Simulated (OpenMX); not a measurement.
# ZrB (Fm-3m) in OpenMX: reference runs, part 2 of 2

OpenMX 3.8.5. Earlier steps stand in the parts before.

### 4 Single point, PBE, 12.32 Å³/atom (volume scaled by 0.98)

File ZrB.dat:

```
System.CurrrentDirectory             ./
System.Name                          ZrB
DATA.PATH                            ./DFT_DATA13
level.of.stdout                      1
level.of.fileout                     0
Species.Number                       2
<Definition.of.Atomic.Species
  Zr  Zr7.0-s3p2d2           Zr_PBE13
  B   B7.0-s2p2d1            B_PBE13
Definition.of.Atomic.Species>

Atoms.Number                         2
Atoms.SpeciesAndCoordinates.Unit     FRAC
<Atoms.SpeciesAndCoordinates
    1  Zr    0.0000000000    0.0000000000    0.0000000000   6.000  6.000
    2  B     0.5000000000    0.5000000000    0.5000000000   1.500  1.500
Atoms.SpeciesAndCoordinates>

Atoms.UnitVectors.Unit               Ang
<Atoms.UnitVectors
     0.0000000000    2.3093955030    2.3093955030
     2.3093955030    0.0000000000    2.3093955030
     2.3093955030    2.3093955030    0.0000000000
Atoms.UnitVectors>

scf.XcType                           GGA-PBE
scf.SpinPolarization                 off
scf.ElectronicTemperature            580.226
scf.maxIter                          100
scf.EigenvalueSolver                 band
scf.Kgrid                            11 11 11
scf.Mixing.Type                      rmm-diisk
scf.Init.Mixing.Weight               0.05
scf.Min.Mixing.Weight                0.001
scf.Max.Mixing.Weight                0.3
scf.Mixing.History                   25
scf.Mixing.StartPulay                8
scf.criterion                        1.0e-8
MD.Type                              nomd
scf.Ngrid                            30 30 30
scf.energycutoff                     350.0
```

Potentials or basis: OpenMX 2013 PBE set, Zr7.0-s3p2d2, B7.0-s2p2d1, fixed grid of 30 × 30 × 30 points.

The run is started by

```console
$ openmx ZrB.dat -nt 1 > ZrB.std
```

The run converged. Its results:

```
Free energy            : -1396.7785 eV
Band gap on the k mesh : none (metal or under the smearing width)
```

Caveat: the basis of atomic orbitals isn't converged, which shifts pressures, moduli and gaps.

### 5 Single point, PBE, 12.82 Å³/atom (volume scaled by 1.02)

Changes to ZrB.dat since step 4:

```diff
@@ -20,5 +20,5 @@
 <Atoms.UnitVectors
-     0.0000000000    2.3093955030    2.3093955030
-     2.3093955030    0.0000000000    2.3093955030
-     2.3093955030    2.3093955030    0.0000000000
+     0.0000000000    2.3403977997    2.3403977997
+     2.3403977997    0.0000000000    2.3403977997
+     2.3403977997    2.3403977997    0.0000000000
 Atoms.UnitVectors>
```

The run is started by

```console
$ openmx ZrB.dat -nt 1 > ZrB.std
```

Results (log left out):

- Free energy: -1397.0000 eV
- Band gap on the k mesh: none (metal or under the smearing width)

Caveat: the basis of atomic orbitals isn't converged, which shifts pressures, moduli and gaps.

### 6 Single point, PBE, 12.07 Å³/atom (volume scaled by 0.96)

Changes to ZrB.dat since step 5:

```diff
@@ -20,5 +20,5 @@
 <Atoms.UnitVectors
-     0.0000000000    2.3403977997    2.3403977997
-     2.3403977997    0.0000000000    2.3403977997
-     2.3403977997    2.3403977997    0.0000000000
+     0.0000000000    2.2935772291    2.2935772291
+     2.2935772291    0.0000000000    2.2935772291
+     2.2935772291    2.2935772291    0.0000000000
 Atoms.UnitVectors>
```

Potentials or basis: OpenMX 2013 PBE set, Zr7.0-s3p2d2, B7.0-s2p2d1, fixed grid of 30 × 30 × 30 points.

The run is started by

```console
$ openmx ZrB.dat -nt 1 > ZrB.std
```

Results (log left out):

```
Free energy            : -1396.6392 eV
Band gap on the k mesh : none (metal or under the smearing width)
```

Caveat: the basis of atomic orbitals isn't converged, which shifts pressures, moduli and gaps.

### 7 Single point, PBE, 13.07 Å³/atom (volume scaled by 1.04)

Changes to ZrB.dat since step 6:

```diff
@@ -20,5 +20,5 @@
 <Atoms.UnitVectors
-     0.0000000000    2.2935772291    2.2935772291
-     2.2935772291    0.0000000000    2.2935772291
-     2.2935772291    2.2935772291    0.0000000000
+     0.0000000000    2.3555956139    2.3555956139
+     2.3555956139    0.0000000000    2.3555956139
+     2.3555956139    2.3555956139    0.0000000000
 Atoms.UnitVectors>
```

The run is started by

```console
$ openmx ZrB.dat -nt 1 > ZrB.std
```

Results (log left out):

| Item | Value |
| --- | --- |
| Free energy | -1397.0856 eV |
| Band gap on the k mesh | none (metal or under the smearing width) |

Caveat: the basis of atomic orbitals isn't converged, which shifts pressures, moduli and gaps.

### 8 Single point, PBE, 11.81 Å³/atom (volume scaled by 0.94)

Changes to ZrB.dat since step 7:

```diff
@@ -20,5 +20,5 @@
 <Atoms.UnitVectors
-     0.0000000000    2.3555956139    2.3555956139
-     2.3555956139    0.0000000000    2.3555956139
-     2.3555956139    2.3555956139    0.0000000000
+     0.0000000000    2.2775377028    2.2775377028
+     2.2775377028    0.0000000000    2.2775377028
+     2.2775377028    2.2775377028    0.0000000000
 Atoms.UnitVectors>
```

The run is started by

```console
$ openmx ZrB.dat -nt 1 > ZrB.std
```

The run converged. Its results:

| Quantity | Value |
| --- | --- |
| Free energy | -1396.4789 eV |
| Band gap on the k mesh | none (metal or under the smearing width) |

Caveat: the basis of atomic orbitals isn't converged, which shifts pressures, moduli and gaps.

### 9 Single point, PBE, 13.32 Å³/atom (volume scaled by 1.06)

Changes to ZrB.dat since step 8:

```diff
@@ -20,5 +20,5 @@
 <Atoms.UnitVectors
-     0.0000000000    2.2775377028    2.2775377028
-     2.2775377028    0.0000000000    2.2775377028
-     2.2775377028    2.2775377028    0.0000000000
+     0.0000000000    2.3705998121    2.3705998121
+     2.3705998121    0.0000000000    2.3705998121
+     2.3705998121    2.3705998121    0.0000000000
 Atoms.UnitVectors>
```

Potentials or basis: OpenMX 2013 PBE set, Zr7.0-s3p2d2, B7.0-s2p2d1, fixed grid of 30 × 30 × 30 points.

The run is started by

```console
$ openmx ZrB.dat -nt 1 > ZrB.std
```

ZrB.out:

```text
Required cutoff energy (Ryd) for 3D-grids = 331.9628
      Used cutoff energy (Ryd) for 3D-grids = 331.9628, 331.9628, 331.9628
  Num. of grids of a-, b-, and c-axes = 30, 30, 30

  Num.Grid1.    30
  Num.Grid2.    30
  Num.Grid3.    30

  Cell_Volume =    179.804782859346 (Bohr^3)
  GridVol     =      0.006659436402 (Bohr^3)
  Cell vectors (bohr) of the grid cell (gtv)
    gtv_a =  0.000000000000,  0.149326135782,  0.149326135782
    gtv_b =  0.149326135782,  0.000000000000,  0.149326135782
    gtv_c =  0.149326135782,  0.149326135782,  0.000000000000
    |gtv_a| =  0.211179046439
    |gtv_b| =  0.211179046439
    |gtv_c| =  0.211179046439

***********************************************************

***********************************************************
                  SCF history at MD= 1
***********************************************************

   SCF=   1  NormRD=  1.000000000000  Uele= -13.868895049680
   SCF=   2  NormRD=  0.796851504373  Uele= -13.894246342241
   SCF=   3  NormRD=  0.551611892250  Uele= -13.950066469938
   SCF=   4  NormRD=  0.250253029690  Uele= -14.021654953742
   SCF=   5  NormRD=  0.126136469416  Uele= -14.046275899030
   SCF=   6  NormRD=  0.081399666347  Uele= -14.047773924829
   SCF=   7  NormRD=  0.056056571202  Uele= -14.044842089355
   SCF=   8  NormRD=  0.039096779367  Uele= -14.041962559895
   SCF=   9  NormRD=  0.003023519347  Uele= -14.034830998084
   SCF=  10  NormRD=  0.000737498739  Uele= -14.036271349120
   SCF=  11  NormRD=  0.000014137796  Uele= -14.036094513495
   SCF=  12  NormRD=  0.000000608579  Uele= -14.036096028124
   SCF=  13  NormRD=  0.000000081632  Uele= -14.036095960802
   SCF=  14  NormRD=  0.000000006620  Uele= -14.036095950498
   SCF=  15  NormRD=  0.000000000605  Uele= -14.036095951754

***********************************************************
        Total energy (Hartree) at MD = 1
***********************************************************
[... 129 lines left out ...]
   sum over m      1.002463193  1.002463193   2.004926386   0.000000000
  s           1    0.264503359  0.264503359   0.529006718   0.000000000
   sum over m      0.264503359  0.264503359   0.529006718   0.000000000
  s           2    0.011539699  0.011539699   0.023079398   0.000000000
   sum over m      0.011539699  0.011539699   0.023079398   0.000000000
   sum over m+mul  1.278506251  1.278506251   2.557012502   0.000000000
  px          0    1.000253348  1.000253348   2.000506696   0.000000000
  py          0    1.000253350  1.000253350   2.000506700   0.000000000
  pz          0    1.000253341  1.000253341   2.000506682   0.000000000
   sum over m      3.000760039  3.000760039   6.001520077   0.000000000
  px          1    0.134818642  0.134818642   0.269637283   0.000000000
  py          1    0.134818126  0.134818126   0.269636251   0.000000000
  pz          1    0.134818076  0.134818076   0.269636153   0.000000000
   sum over m      0.404454844  0.404454844   0.808909687   0.000000000
   sum over m+mul  3.405214882  3.405214882   6.810429764   0.000000000
  d3z^2-r^2   0    0.350569309  0.350569309   0.701138619   0.000000000
  dx^2-y^2    0    0.350569004  0.350569004   0.701138009   0.000000000
  dxy         0    0.226885788  0.226885788   0.453771575   0.000000000
  dxz         0    0.226885551  0.226885551   0.453771101   0.000000000
  dyz         0    0.226886593  0.226886593   0.453773186   0.000000000
   sum over m      1.381796245  1.381796245   2.763592490   0.000000000
  d3z^2-r^2   1    0.007143295  0.007143295   0.014286590   0.000000000
  dx^2-y^2    1    0.007143335  0.007143335   0.014286669   0.000000000
  dxy         1   -0.004797162 -0.004797162  -0.009594323   0.000000000
  dxz         1   -0.004797151 -0.004797151  -0.009594302   0.000000000
  dyz         1   -0.004797161 -0.004797161  -0.009594322   0.000000000
   sum over m     -0.000104844 -0.000104844  -0.000209688   0.000000000
   sum over m+mul  1.381691401  1.381691401   2.763382802   0.000000000

    2    B          Up spin      Down spin     Sum           Diff
            multiple
  s           0    0.500222834  0.500222834   1.000445667   0.000000000
   sum over m      0.500222834  0.500222834   1.000445667   0.000000000
  s           1   -0.002943036 -0.002943036  -0.005886073   0.000000000
   sum over m     -0.002943036 -0.002943036  -0.005886073   0.000000000
   sum over m+mul  0.497279797  0.497279797   0.994559594   0.000000000
  px          0    0.314568565  0.314568565   0.629137130   0.000000000
  py          0    0.314567786  0.314567786   0.629135572   0.000000000
  pz          0    0.314568465  0.314568465   0.629136931   0.000000000
   sum over m      0.943704816  0.943704816   1.887409633   0.000000000
  px          1   -0.014211034 -0.014211034  -0.028422068   0.000000000
  py          1   -0.014210952 -0.014210952  -0.028421904   0.000000000
  pz          1   -0.014210969 -0.014210969  -0.028421937   0.000000000
   sum over m     -0.042632954 -0.042632954  -0.085265909   0.000000000
   sum over m+mul  0.901071862  0.901071862   1.802143724   0.000000000
  d3z^2-r^2   0    0.005035885  0.005035885   0.010071770   0.000000000
  dx^2-y^2    0    0.005035888  0.005035888   0.010071776   0.000000000
  dxy         0    0.008721332  0.008721332   0.017442665   0.000000000
  dxz         0    0.008721313  0.008721313   0.017442625   0.000000000
  dyz         0    0.008721389  0.008721389   0.017442778   0.000000000
   sum over m      0.036235806  0.036235806   0.072471613   0.000000000
   sum over m+mul  0.036235806  0.036235806   0.072471613   0.000000000

***********************************************************
       xyz-coordinates (Ang) and forces (Hartree/Bohr)
***********************************************************

<coordinates.forces
  2
    1    Zr     0.00000   0.00000   0.00000   0.000000000199  0.000000000001  0.000000000000
    2     B     2.37060   2.37060   2.37060  -0.000000000198 -0.000000000001  0.000000000000
coordinates.forces>

***********************************************************
       Fractional coordinates of the final structure
***********************************************************

     1     Zr     0.00000000000000   0.00000000000000   0.00000000000000
     2      B     0.50000000000000   0.50000000000000   0.50000000000000
```

ZrB.std:

```text
*******************************************************
 Welcome to OpenMX   Ver. 3.8.5
 Copyright (C), 2002-2014, T. Ozaki
 OpenMX comes with ABSOLUTELY NO WARRANTY.
 This is free software, and you are welcome to
 redistribute it under the constitution of the GNU-GPL.
*******************************************************
[... 203 lines left out ...]
  Uzs   =       0.000000000000
  Uzo   =       0.000000000000
  Uef   =       0.000000000000
  UvdW  =       0.000000000000
  Utot  =     -51.344176786895

*******************************************************
             MD or geometry opt. at MD = 1
*******************************************************

outputting data on grids to files...

The calculation was normally finished.
```

Results:

```
Free energy            : -1397.1561 eV
Band gap on the k mesh : none (metal or under the smearing width)
```

Caveat: the basis of atomic orbitals isn't converged, which shifts pressures, moduli and gaps.

### 10 Equation of state, PBE

This step only gathers the single runs of the series.

Results (log left out):

* Equilibrium volume: outside the volumes run

Energy against volume, from the lowest point:
```
volume (Å³/atom)  energy (meV/atom)
          11.814             338.60
          12.065             258.44
          12.317             188.79
          12.568             128.98
          12.819              78.06
          13.071              35.25
          13.322               0.00
```

Caveat: the basis of atomic orbitals isn't converged, which shifts pressures, moduli and gaps.

### 11 Overview

```csv
task,potentials or basis,cell,max SCF cycles,"grid points, held for all volumes",gap on the mesh (eV),pressure (GPa)
single point,"OpenMX 2013 PBE set, Zr7.0-s3p2d2, B7.0-s2p2d1, grid cutoff 350 Ry",as given,100,-,none,35.2
single point,"OpenMX 2013 PBE set, Zr7.0-s3p2d2, B7.0-s2p2d1, grid cutoff 350 Ry","atoms moved at random, drawn with an rms of 0.05 Å",100,-,none,35.4
equation of state,"OpenMX 2013 PBE set, Zr7.0-s3p2d2, B7.0-s2p2d1, fixed grid of 30 × 30 × 30 points",as given,-,30 × 30 × 30,-,-
```

Alike in all rows: level PBE; no spin polarisation; k mesh 11 × 11 × 11; smearing fermi-dirac 0.05 eV.

Caveats: the basis of atomic orbitals isn't converged, which shifts pressures, moduli and gaps; the pressure on the cell as given is tens of GPa (some runs).

Absolute energies hang on the potentials; compare differences alone.
